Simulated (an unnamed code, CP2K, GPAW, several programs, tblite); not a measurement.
## Many methods on one cell: AgRhO₂ (P6_3/mmc)

AgRhO₂ (P6_3/mmc) from a database of computed structures, relaxed with r2SCAN in the unnamed code, was computed with several methods. It is hexagonal, P6_3/mmc (No. 194); conventional cell a = 3.074 Å, c = 12.458 Å, 12.75 Å³ an atom. Ag has 2 O at 2.10 Å; Rh has 6 O at 2.04 Å; O has 3 Rh at 2.04 Å and 1 Ag at 2.10 Å. Calculated for a static, non-magnetic cell.

Space group P6_3/mmc (No. 194). a = 3.074 Å, b = 3.074 Å, c = 12.458 Å, α = 90.00°, β = 90.00°, γ = 120.00°

| atom | site | symmetry | x | y | z |
| --- | --- | --- | --- | --- | --- |
| Ag | 2c | -6m2 | 0.3333 | 0.6667 | 0.2500 |
| Rh | 2a | -3m. | 0.0000 | 0.0000 | 0.5000 |
| O | 4f | 3m. | 0.3333 | 0.6667 | 0.0811 |

Gaps and times are for a single point on this cell; volume and bulk modulus come from each method's own relaxation or energy curve at fixed shape, which is too stiff where a cell has free coordinates or axes. Times are rough, from shared hosts (Arm Neoverse V1), and each method has its own mesh and cell size. A double dagger marks a value from a curve with shape and coordinates held. GFN1-xTB (tblite), GFN2-xTB (tblite) treat a cluster of cells at its zone centre, which samples few k points: where these miss a band edge, the gap comes out too large for that reason alone. Gaps from k meshes are read at a limited set of points (mesh, symmetry points, PBE's band edges), so each method's own least gap may be somewhat smaller. xTB and the PM methods were fitted mostly to molecules, and can miss a solid's gap by electronvolts. Minimal bases can be far off for gaps. GLLB-SC's gap includes the derivative discontinuity. d marks a direct gap, i an indirect one (no mark: not told apart), a dash a value that wasn't computed or didn't pass its checks.

```json
{"method": "light PBE (260 eV, its own mesh)", "kind": "light plane-wave", "gap (eV)": "0.46 i", "own volume (Å³/atom)": "–", "bulk modulus (GPa)": "–", "atoms computed": "8", "processor time": "3.7 s"}
{"method": "GFN1-xTB (tblite)", "kind": "tight binding", "gap (eV)": "1.08", "own volume (Å³/atom)": "13.23‡", "bulk modulus (GPa)": "138‡", "atoms computed": "128", "processor time": "–"}
{"method": "PBE", "kind": "semilocal", "gap (eV)": "0.49 i", "own volume (Å³/atom)": "13.13", "bulk modulus (GPa)": "161‡", "atoms computed": "8", "processor time": "14 s"}
{"method": "GFN2-xTB (tblite)", "kind": "tight binding", "gap (eV)": "1.14", "own volume (Å³/atom)": "–", "bulk modulus (GPa)": "–", "atoms computed": "128", "processor time": "–"}
{"method": "r2SCAN", "kind": "semilocal", "gap (eV)": "0.89 i", "own volume (Å³/atom)": "12.75", "bulk modulus (GPa)": "182‡", "atoms computed": "8", "processor time": "30 s"}
{"method": "PBE/SZV (CP2K)", "kind": "small basis", "gap (eV)": "0.72 i", "own volume (Å³/atom)": "13.87‡", "bulk modulus (GPa)": "146‡", "atoms computed": "8", "processor time": "–"}
{"method": "PBE/DZVP (CP2K)", "kind": "small basis", "gap (eV)": "0.48 i", "own volume (Å³/atom)": "13.23‡", "bulk modulus (GPa)": "159‡", "atoms computed": "8", "processor time": "–"}
{"method": "GLLB-SC (GPAW)", "kind": "model potential", "gap (eV)": "1.34", "own volume (Å³/atom)": "–", "bulk modulus (GPa)": "–", "atoms computed": "8", "processor time": "–"}
```

Against r2SCAN (0.89 eV) the nearest gap at the points sampled is that of PBE/SZV (CP2K) (-0.17 eV) and the farthest that of GLLB-SC (GPAW) (+0.45 eV). r2SCAN is only a yardstick of convenience: semilocal gaps usually lie below measured ones, which GLLB-SC and hybrids aim to mend.

Volumes against r2SCAN's: PBE +3.0 %.

Runs without a result: PM7 (MOPAC) (single point, out of time).

Spin-orbit coupling is left out.
